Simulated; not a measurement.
Runs of the unnamed code on MgSe. It takes space group F-43m (No. 216, cubic). The conventional cell has a = 5.938 Å, b = 5.938 Å, c = 5.938 Å, α = 90.00°, β = 90.00°, γ = 90.00°. Se (site symmetry -43m) is surrounded by 4 Mg at 2.57 Å. Around Mg (site symmetry -43m) lie 4 Se at 2.57 Å. The cell comes from a database or a generator and needn't be the stable form of this composition.

```tsv
task	level	potentials or basis	cell	k mesh	cutoff (eV)	smearing	basis error allowed	mesh quality	gap on the mesh (eV)	pressure (GPa)
single point	RPBE	all-electron LAPW, scalar-relativistic	the cell as VASP's run set it	8 × 8 × 8	225	gaussian 0.1 eV	0.001 eV/atom	not flagged	(a)	2.9
single point	PBE	all-electron LAPW, scalar-relativistic	as given	8 × 8 × 8	226	fermi-dirac 0.05 eV	0.001 eV/atom	not flagged	2.66	1.4
single point	HF	all-electron PAW datasets made for the crystal	the cell as VASP's run set it	4 × 4 × 4	250	fermi-dirac 0.02 eV	-	coarse	9.89	2.7
single point	PBE	all-electron LAPW, scalar-relativistic	the cell as VASP's run set it	8 × 8 × 8	226	gaussian 0.02 eV	0.001 eV/atom	not flagged	2.66	1.4
```

Alike in all rows: no spin polarisation.

Problem. Fill in the values left out.

Solution. (a) 2.87.

Caveats: some runs use coarse meshes.

A k mesh can miss the band edges, and the runs leave out spin-orbit coupling on Se.

The runs don't all hold the same shells in valence.

Wall time of the runs with 2 atoms in the input: PBE single point (2 runs), 3 to 12 s each; RPBE single point, 10 s; HF single point, 56 s. They ran on one thread of AMD EPYC 9R45 (Zen 5) or Intel Xeon at 2.7 GHz. The times give a sense of scale, and aren't a controlled comparison. The hosts were shared, and the unnamed code was a development build.
